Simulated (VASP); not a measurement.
Set up this calculation in VASP 6.6.1, as the native input.

| Property | Result |
| --- | --- |
| Task | band structure |
| Functional | PBE |
| Potentials or basis | VASP PAW PBE potentials, release 54 (In, As) |
| Cutoff | 500 eV |
| k mesh | 7 × 7 × 4 |
| Occupations | fermi-dirac, width 0.05 eV |
| Spin | no spin polarisation |
| Further INCAR settings | ALGO = Fast; EDIFF = 1e-06 |

InAs:

```
In As
1.0
     4.31140    0.00000    0.00000
    -2.15570    3.73378    0.00000
     0.00000    0.00000    7.08879
In As
2 2
Direct
  0.33333 0.66667 0.00059
  0.66667 0.33333 0.50059
  0.33333 0.66667 0.37491
  0.66667 0.33333 0.87491
```

Measurements of this composition are mostly on another form, of space group No. 216.

One way to write it, as run:

POSCAR

```
InAs
1.0
    4.3113997005      0.0000000000      0.0000000000
   -2.1556998503      3.7337816665      0.0000000000
    0.0000000000      0.0000000000      7.0887855800
In As
2 2
Direct
    0.3333333333      0.6666666667      0.0005881400
    0.6666666667      0.3333333333      0.5005881400
    0.3333333333      0.6666666667      0.3749118600
    0.6666666667      0.3333333333      0.8749118600
```

INCAR.step1

```
SYSTEM = InAs
ALGO     = Fast           ! electronic algorithm
EDIFF    = 1E-6           ! SCF threshold, eV
ENCUT    = 500            ! plane-wave cutoff, eV
GGA      = PE             ! functional
ISIF     = 2              ! what is computed and relaxed
ISMEAR   = -1             ! smearing method
LASPH    = .True.         ! aspherical terms in the spheres
LCHARG   = .True.         ! write CHGCAR
LREAL    = .False.        ! projectors in reciprocal space
LWAVE    = .False.        ! write WAVECAR
NELM     = 80             ! most SCF steps
PREC     = Accurate       ! precision mode
SIGMA    = 0.05           ! smearing width, eV
```

KPOINTS.step1

```
k-points
0
Gamma
  7 7 4
  0 0 0
```

INCAR.step2

```
SYSTEM = InAs
ALGO     = Fast           ! electronic algorithm
EDIFF    = 1E-6           ! SCF threshold, eV
ENCUT    = 500            ! plane-wave cutoff, eV
GGA      = PE             ! functional
ICHARG   = 11             ! starting density
ISIF     = 2              ! what is computed and relaxed
ISMEAR   = 0              ! smearing method
LASPH    = .True.         ! aspherical terms in the spheres
LCHARG   = .False.        ! write CHGCAR
LREAL    = .False.        ! projectors in reciprocal space
LWAVE    = .False.        ! write WAVECAR
NELM     = 80             ! most SCF steps
PREC     = Accurate       ! precision mode
SIGMA    = 0.05           ! smearing width, eV
```

KPOINTS.step2

```
path GMKGALHA,LM,KH
10
line-mode
reciprocal
 0.0000000000  0.0000000000  0.0000000000  G
 0.5000000000  0.0000000000  0.0000000000  M

 0.5000000000  0.0000000000  0.0000000000  M
 0.3333333333  0.3333333333  0.0000000000  K

 0.3333333333  0.3333333333  0.0000000000  K
 0.0000000000  0.0000000000  0.0000000000  G

 0.0000000000  0.0000000000  0.0000000000  G
 0.0000000000  0.0000000000  0.5000000000  A

 0.0000000000  0.0000000000  0.5000000000  A
 0.5000000000  0.0000000000  0.5000000000  L

 0.5000000000  0.0000000000  0.5000000000  L
 0.3333333333  0.3333333333  0.5000000000  H

 0.3333333333  0.3333333333  0.5000000000  H
 0.0000000000  0.0000000000  0.5000000000  A

 0.5000000000  0.0000000000  0.5000000000  L
 0.5000000000  0.0000000000  0.0000000000  M

 0.3333333333  0.3333333333  0.0000000000  K
 0.3333333333  0.3333333333  0.5000000000  H
```

Potentials or basis: VASP PAW PBE potentials, release 54 (In, As).

Run with:

```bash
$ cat potpaw_PBE.54/In/POTCAR potpaw_PBE.54/As/POTCAR > POTCAR
$ cp INCAR.step1 INCAR
$ cp KPOINTS.step1 KPOINTS
$ mpirun -np 1 vasp_std > vasp.out
$ cp INCAR.step2 INCAR
$ cp KPOINTS.step2 KPOINTS
$ mpirun -np 1 vasp_std > vasp.out
```

Results of the run:

```json
{
  "Band gap along the path": "none (metal or under the smearing width)"
}
```

Caveat: the log is that of the step along the path at fixed density, whose energy, stress, charges and moments have no meaning; spin-orbit coupling is left out, which moves the levels of the heavy elements; this crystal is a semiconductor, whose small gap the functional closes, so the metal is an error of the method.

Run time: 39 s on 1 thread of Intel(R) Xeon(R) 6975P-C (Granite Rapids), on a shared host, peak memory 0.3 GiB.
